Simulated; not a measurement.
**YS: a sweep of one setting**

```
Y S
1.0
     0.00000    2.74365    2.74365
     2.74365    0.00000    2.74365
     2.74365    2.74365    0.00000
Y S
1 1
Cartesian
  2.7437 2.7437 2.7437
  0.0000 0.0000 0.0000
```

Atoms are numbered in the order listed.

The cell is COD entry 1539528, as deposited and not checked against the literature; nothing was relaxed.

Spin polarisation is left out, and whether a magnetic state lies lower isn't shown here.

Computed with DFT, PBE, all-electron LAPW, scalar-relativistic.

The runs use a Γ-centred 8×8×8 k mesh, Fermi–Dirac smearing of 0.01 eV, basis error target 0.25 meV/atom, no spin polarisation. One setting is then changed at a time.

| LAPW cutoff (eV) | free energy less the base's (meV/atom) | P (GPa) |
| --- | --- | --- |
| 223 (base) | 0.0 | 2.37 |
| 180 | ? | 2.37 |
| 220 | 0.0 | 2.37 |
| 320 | -0.1 | 2.37 |
| 400 | -0.1 | 2.37 |

Task: What belongs in the row "180", column "free energy less the base's (meV/atom)"?

Result: 0.4.

Run times: 5 timed runs behind this (inputs of 2 atoms) took 4.5 to 11 s of wall time each (median 5.2 s), on one thread (processor not recorded). The program was a development build.
